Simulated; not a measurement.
**Notes on RbAuO**

```
CELL_PARAMETERS angstrom
0.00000 0.00000 5.79297
4.94602 -4.94602 2.89649
4.94602 4.94602 -2.89649
ATOMIC_POSITIONS crystal
Au 0.14820 0.00000 0.29640
Au 0.14820 0.70360 0.00000
Au 0.85180 0.00000 0.70360
Au 0.85180 0.29640 0.00000
Rb 0.50000 0.68200 0.68200
Rb 0.18200 0.31800 0.68200
Rb 0.50000 0.31800 0.31800
Rb 0.81800 0.68200 0.31800
O 0.00000 0.37800 0.37800
O 0.37800 0.62200 0.37800
O 0.00000 0.62200 0.62200
O 0.62200 0.37800 0.62200
```

Method: PBE, no spin polarisation; PAW, plane waves to 420 eV, 7×7×7 Γ-centred mesh, fermi-dirac occupations (width 0.1 eV), atoms fixed.

Task: Where is the largest force?

Result: The largest is on O9 (and as large on other atoms): 5.47 eV/Å, components (-5.47, 0.00, 0.00). It makes 124° with the line to a nearest neighbour, Rb6 at 2.17 Å.

Task: Give the Bader charges.

Result: Bader charges in e: Rb +0.77, Au +0.05, O -0.82. In the mean Rb gives up most and O takes most.

Task: Metal or insulator?

Result: It is a metal, with about 5.7 states/eV a cell as the mean within 0.25 eV of the Fermi level, mostly O p (65 %) and Au d (16 %).

Task: Is it stable against the elements?

Result: 0.31 eV an atom against the elements' usual phases (free molecules for gases, crystals otherwise, with no correction for O₂ or N₂), so at this geometry it isn't bound against them. Relaxing would lower it.

Origin: a database entry at a rescaled volume. Caveats: many states at the Fermi level without spin polarisation, so a magnetic state may lie lower; forces this large suggest misplaced atoms in the database entry; atoms or cell far from equilibrium.

The run behind this (12 atoms in its input) took 2.7 min (wall time) on one thread of Arm Neoverse V2. Launch command: `dft run input.yaml --threads 1 --pin off --max-ram 2560MiB --backend cpu --events-out ev --progress --plain --runs-dir out`. The host was shared with other jobs. The program was a development build.
